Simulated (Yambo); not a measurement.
# SnS2 (Berndtite-2T) (P-3m1) in Yambo: further runs

The runs below take SnS2 (Berndtite-2T) through optical spectrum, with PBE.

All numbers are computed with Yambo 5.3.0; they aren't measurements. Logs are shortened: lines on timing, memory, paths and dates and some standing lists are left out, and cuts for length are marked.

### Step 1. The crystal as given

Symmetry: P-3m1, No. 164, trigonal system. Conventional cell: a = 3.639 Å, b = 3.639 Å, c = 5.868 Å, α = 90.00°, β = 90.00°, γ = 120.00°. Sn (site symmetry -3m) is surrounded by 6 S at 2.56 Å. Around S (site symmetry 3m) lie 3 Sn at 2.56 Å.

### Step 2. Optical spectrum, PBE

File optics2.in:

```
optics
chi
Chimod= "HARTREE"
% BndsRnXd
 1 | 38 |
%
NGsBlkXd= 3 Ry
% LongDrXd
 0 | 0 | 1 |
%
% QpntsRXd
 1 | 1 |
%
% EnRngeXd
 0 | 20 | eV
%
% DmRngeXd
 0.1 | 0.1 | eV
%
ETStpsXd= 200
```

File scf.in:

```
&CONTROL
  calculation = 'scf'
  prefix = 'pwscf'
  outdir = './tmp'
  pseudo_dir = './pseudo'
/
&SYSTEM
  ibrav = 0
  nat = 3
  ntyp = 2
  ecutwfc = 72
  nbnd = 20
  occupations = 'smearing'
  smearing = 'fd'
  degauss = 0.00367493
  force_symmorphic = .true.
/
&ELECTRONS
  conv_thr = 6d-10
  electron_maxstep = 120
  mixing_beta = 0.5
/
ATOMIC_SPECIES
Sn   118.7100 Sn.upf
S     32.0600 S.upf
CELL_PARAMETERS angstrom
   3.6390000000    0.0000000000    0.0000000000
  -1.8195000000    3.1514664444    0.0000000000
   0.0000000000    0.0000000000    5.8680000000
ATOMIC_POSITIONS crystal
Sn     0.0000000000    0.0000000000    0.0000000000
S      0.6666666667    0.3333333333    0.7500000000
S      0.3333333333    0.6666666667    0.2500000000
K_POINTS automatic
12 12 8 0 0 0
```

File nscf.in:

```
&CONTROL
  calculation = 'nscf'
  prefix = 'pwscf'
  outdir = './tmp'
  pseudo_dir = './pseudo'
/
&SYSTEM
  ibrav = 0
  nat = 3
  ntyp = 2
  ecutwfc = 72
  nbnd = 43
  occupations = 'fixed'
  force_symmorphic = .true.
/
&ELECTRONS
  conv_thr = 1d-08
  diago_full_acc = .true.
  diago_thr_init = 1d-06
/
ATOMIC_SPECIES
Sn   118.7100 Sn.upf
S     32.0600 S.upf
CELL_PARAMETERS angstrom
   3.6390000000    0.0000000000    0.0000000000
  -1.8195000000    3.1514664444    0.0000000000
   0.0000000000    0.0000000000    5.8680000000
ATOMIC_POSITIONS crystal
Sn     0.0000000000    0.0000000000    0.0000000000
S      0.6666666667    0.3333333333    0.7500000000
S      0.3333333333    0.6666666667    0.2500000000
K_POINTS automatic
12 12 8 0 0 0
```

Potentials or basis: PseudoDojo 0.4.1 SR PBE standard.

The run is started by

```bash
$ OMP_NUM_THREADS=1 pw.x -in scf.in > scf.out
$ OMP_NUM_THREADS=1 pw.x -in nscf.in > nscf.out
$ cd tmp/pwscf.save; p2y; mv SAVE ../..; cd ../..
$ OMP_NUM_THREADS=1 yambo
$ OMP_NUM_THREADS=1 yambo -F optics2.in -J optics2 -C optics2_out
```

Yambo's report:

```text
[... sections 02.01 to 02.04 as in the set-up run ...]

  [02.05] Energies & Occupations
  ==============================

  [X] === General ===
  [X] Electronic Temperature                        :  0.000000  0.000000 [eV K]
  [X] Bosonic    Temperature                        :  0.000000  0.000000 [eV K]
  [X] Finite Temperature mode                       : no
  [X] El. density                                   :  0.38636E+24 [cm-3]
  [X] Fermi Level                                   :  6.813241 [eV]

  [X] === Gaps and Widths ===
  [X] Conduction Band Min                           :  1.421850 [eV]
  [X] Valence Band Max                              :  0.000000 [eV]
  [X] Filled Bands                                  :  13
  [X] Empty Bands                                   :   14   43
  [X] Direct Gap                                    :  1.937195 [eV]
  [X] Direct Gap localized at k                     :  28
  [X] Indirect Gap                                  :  1.421850 [eV]
  [X] Indirect Gap between kpts                     :   36   34
  [X] Last valence band width                       :  1.444215 [eV]
  [X] 1st conduction band width                     :  1.682186 [eV]

 [03] Transferred momenta grid and indexing
 ==========================================

 IBZ Q-points                                      :  131
 BZ  Q-points                                      :  1152

 K/Q-points units:
 rlu = crystal or reduced units; cc = cartesian coordinates; iku = interal k-units

 Q [  1]        [rlu]:  0.000000  0.000000  0.000000
 Q [  2]        [rlu]:  0.000000  0.000000  0.125000
 Q [  3]        [rlu]:  0.000000  0.000000  0.250000
 Q [  4]        [rlu]:  0.000000  0.000000  0.375000
 Q [  5]        [rlu]:  0.000000  0.000000 -0.500000
 Q [  6]        [rlu]: -0.70748E-17  0.83333E-01   0.0000
[... 42 lines left out ...]
 Q [ 49]        [rlu]:  0.083333  0.250000  0.375000
 Q [ 50]        [rlu]:  0.083333  0.250000 -0.500000

 Remaining 81 points informations can be written running with -fatlog

 [WARNING] [Xd] User bands 1-38 break level degeneracy

 [04] Dipoles
 ============

  [04.01] Setup: observables and procedures
  =========================================

  [WARNING] [x,Vnl] slows the Dipoles computation. To neglect it rename the ns.kb_pp file
  [WF-Oscillators/G space/Transverse up loader] Normalization (few states)  min/max  :  0.17347E-17   1.0000

  [WR./optics2//ndb.dipoles]------------------------------------------------------
   Brillouin Zone Q/K grids (IBZ/BZ)                :   131  1152   131  1152
   RL vectors                                       :   5811 [WF]
   Fragmentation                                    : yes
   Electronic Temperature                           :  0.000000 [K]
   Bosonic    Temperature                           :  0.000000 [K]
   DIP band range                                   :    1   38
   DIP band range limits                            :  13  14
   DIP e/h energy range                             : -1.000000 -1.000000 [eV]
   RL vectors in the sum                            :   5811
   [r,Vnl] included                                 : yes
   Bands ordered                                    : yes
   Direct v evaluation                              : no
   Approach used                                    : G-space v
   Dipoles computed                                 : R V P [G-space]
   Wavefunctions                                    : Perdew, Burke & Ernzerhof(X)+Perdew, Burke & Ernzerhof(C)

  [WARNING] [r,Vnl^pseudo] included in position and velocity dipoles.

  [WARNING] In case H contains other non local terms, these are neglected

 [05] Optics
 ===========

 [X-CG] R(p) Tot o/o(of R):    31695   374400      100
```

It took 7.3 min on 1 thread of Arm Neoverse V2, shared host; peak memory 1.4 GiB.

Results:

* Band gap on the k mesh, mean-field level: 1.42 eV, indirect (least direct gap 1.94 eV)
* Absorption peak: 10.05 eV
* Electronic dielectric constant along the field: 5.81
* Electronic dielectric constant along the field, independent particles: 8.37

Dielectric function (along the field direction of the input):
```
energy (eV)  real part  imaginary part
       0.30       5.83            0.10
       0.90       6.10            0.14
       1.61       7.16            0.35
       2.31       6.96            5.58
       3.02       2.15            3.96
       3.62       3.21            1.46
       4.32       4.59            0.84
       5.03       6.05            2.32
       5.73       5.40            5.24
       6.33       3.69            4.70
       7.04       2.43            4.45
       7.74       2.40            4.17
       8.44       2.04            3.23
       9.05       3.87            3.79
       9.75       1.83            5.89
      10.45      -0.15            4.90
      11.16      -0.46            3.87
      11.76      -0.58            3.68
      12.46      -1.50            2.92
      13.17      -1.58            1.80
      13.87      -1.18            1.44
      14.47      -0.83            1.07
      15.18      -0.52            0.87
      15.88      -0.35            0.66
      16.58      -0.24            0.63
      17.19      -0.16            0.64
      17.89      -0.13            0.48
      18.59      -0.02            0.41
      19.30       0.11            0.32
      20.00       0.20            0.32
```

Caveat: these spectra lack excitons; spin-orbit coupling is left out, which moves the levels of the heavy elements.

### Step 3. Optical spectrum, PBE

File optics3.in:

```
optics
chi
Chimod= "HARTREE"
% BndsRnXd
 1 | 38 |
%
NGsBlkXd= 3 Ry
% LongDrXd
 1 | 1 | 0 |
%
% QpntsRXd
 1 | 1 |
%
% EnRngeXd
 0 | 20 | eV
%
% DmRngeXd
 0.1 | 0.1 | eV
%
ETStpsXd= 200
```

scf.in is that of step 2.

nscf.in is that of step 2.

Potentials or basis: PseudoDojo 0.4.1 SR PBE standard.

The run is started by

```bash
$ OMP_NUM_THREADS=1 pw.x -in scf.in > scf.out
$ OMP_NUM_THREADS=1 pw.x -in nscf.in > nscf.out
$ cd tmp/pwscf.save; p2y; mv SAVE ../..; cd ../..
$ OMP_NUM_THREADS=1 yambo
$ OMP_NUM_THREADS=1 yambo -F optics3.in -J optics3 -C optics3_out
```

Yambo's report:

```text
[... sections 02.01 to 02.04 as in the set-up run ...]

  [02.05] Energies & Occupations
  ==============================

  [X] === General ===
  [X] Electronic Temperature                        :  0.000000  0.000000 [eV K]
  [X] Bosonic    Temperature                        :  0.000000  0.000000 [eV K]
  [X] Finite Temperature mode                       : no
  [X] El. density                                   :  0.38636E+24 [cm-3]
  [X] Fermi Level                                   :  6.813241 [eV]

  [X] === Gaps and Widths ===
  [X] Conduction Band Min                           :  1.421850 [eV]
  [X] Valence Band Max                              :  0.000000 [eV]
  [X] Filled Bands                                  :  13
  [X] Empty Bands                                   :   14   43
  [X] Direct Gap                                    :  1.937195 [eV]
  [X] Direct Gap localized at k                     :  28
  [X] Indirect Gap                                  :  1.421850 [eV]
  [X] Indirect Gap between kpts                     :   36   34
  [X] Last valence band width                       :  1.444215 [eV]
  [X] 1st conduction band width                     :  1.682186 [eV]

 [03] Transferred momenta grid and indexing
 ==========================================

 IBZ Q-points                                      :  131
 BZ  Q-points                                      :  1152

 K/Q-points units:
 rlu = crystal or reduced units; cc = cartesian coordinates; iku = interal k-units

 Q [  1]        [rlu]:  0.000000  0.000000  0.000000
 Q [  2]        [rlu]:  0.000000  0.000000  0.125000
 Q [  3]        [rlu]:  0.000000  0.000000  0.250000
 Q [  4]        [rlu]:  0.000000  0.000000  0.375000
 Q [  5]        [rlu]:  0.000000  0.000000 -0.500000
 Q [  6]        [rlu]: -0.70748E-17  0.83333E-01   0.0000
[... 42 lines left out ...]
 Q [ 49]        [rlu]:  0.083333  0.250000  0.375000
 Q [ 50]        [rlu]:  0.083333  0.250000 -0.500000

 Remaining 81 points informations can be written running with -fatlog

 [WARNING] [Xd] User bands 1-38 break level degeneracy

 [04] Dipoles
 ============

  [04.01] Setup: observables and procedures
  =========================================

  [WARNING] [x,Vnl] slows the Dipoles computation. To neglect it rename the ns.kb_pp file
  [WF-Oscillators/G space/Transverse up loader] Normalization (few states)  min/max  :  0.17347E-17   1.0000

  [WR./optics3//ndb.dipoles]------------------------------------------------------
   Brillouin Zone Q/K grids (IBZ/BZ)                :   131  1152   131  1152
   RL vectors                                       :   5811 [WF]
   Fragmentation                                    : yes
   Electronic Temperature                           :  0.000000 [K]
   Bosonic    Temperature                           :  0.000000 [K]
   DIP band range                                   :    1   38
   DIP band range limits                            :  13  14
   DIP e/h energy range                             : -1.000000 -1.000000 [eV]
   RL vectors in the sum                            :   5811
   [r,Vnl] included                                 : yes
   Bands ordered                                    : yes
   Direct v evaluation                              : no
   Approach used                                    : G-space v
   Dipoles computed                                 : R V P [G-space]
   Wavefunctions                                    : Perdew, Burke & Ernzerhof(X)+Perdew, Burke & Ernzerhof(C)

  [WARNING] [r,Vnl^pseudo] included in position and velocity dipoles.

  [WARNING] In case H contains other non local terms, these are neglected

 [05] Optics
 ===========

 [X-CG] R(p) Tot o/o(of R):    31695   374400      100
```

Run time: 7.3 min. Hardware: 1 thread of Arm Neoverse V2, shared host; peak memory 1.4 GiB.

What came out:

```yaml
Band_gap_on_the_k_mesh_mean-field_level: 1.42 eV, indirect (least direct gap 1.94 eV)
Absorption_peak: 5.53 eV
Electronic_dielectric_constant_along_the_field: 8.02
Electronic_dielectric_constant_along_the_field_independent_particles: 8.95
```

Dielectric function (along the field direction of the input):
| energy (eV) | real part | imaginary part |
| --- | --- | --- |
| 0.30 | 8.06 | 0.14 |
| 0.80 | 8.27 | 0.16 |
| 1.31 | 8.75 | 0.22 |
| 1.81 | 9.83 | 0.50 |
| 2.31 | 10.72 | 1.81 |
| 2.81 | 10.83 | 3.91 |
| 3.32 | 11.61 | 4.40 |
| 3.82 | 13.28 | 8.86 |
| 4.32 | 8.01 | 11.06 |
| 4.82 | 5.14 | 12.21 |
| 5.33 | 4.90 | 10.93 |
| 5.83 | -2.64 | 10.49 |
| 6.33 | -0.65 | 8.03 |
| 6.83 | -1.72 | 7.05 |
| 7.34 | -2.93 | 5.35 |
| 7.84 | -2.54 | 4.07 |
| 8.34 | -0.90 | 2.96 |
| 8.84 | -0.50 | 3.84 |
| 9.35 | -1.20 | 3.34 |
| 9.85 | -1.78 | 2.78 |
| 10.35 | -1.44 | 2.20 |
| 10.85 | -1.28 | 1.87 |
| 11.36 | -1.07 | 1.65 |
| 11.86 | -0.98 | 1.43 |
| 12.36 | -0.87 | 1.11 |
| 12.86 | -0.66 | 1.13 |
| 13.37 | -0.50 | 0.90 |
| 13.87 | -0.39 | 1.00 |
| 14.37 | -0.22 | 0.87 |
| 14.87 | -0.39 | 0.90 |
| 15.38 | -0.30 | 0.72 |
| 15.88 | -0.21 | 0.63 |
| 16.38 | -0.13 | 0.53 |
| 16.88 | -0.02 | 0.52 |
| 17.39 | 0.03 | 0.44 |
| 17.89 | 0.08 | 0.39 |
| 18.39 | 0.16 | 0.39 |
| 18.89 | 0.25 | 0.35 |
| 19.40 | 0.31 | 0.37 |
| 20.00 | 0.37 | 0.37 |

Caveat: these spectra lack excitons; spin-orbit coupling is left out, which moves the levels of the heavy elements. A k mesh can miss the band edges.

(Continued in part 2 of 2.)
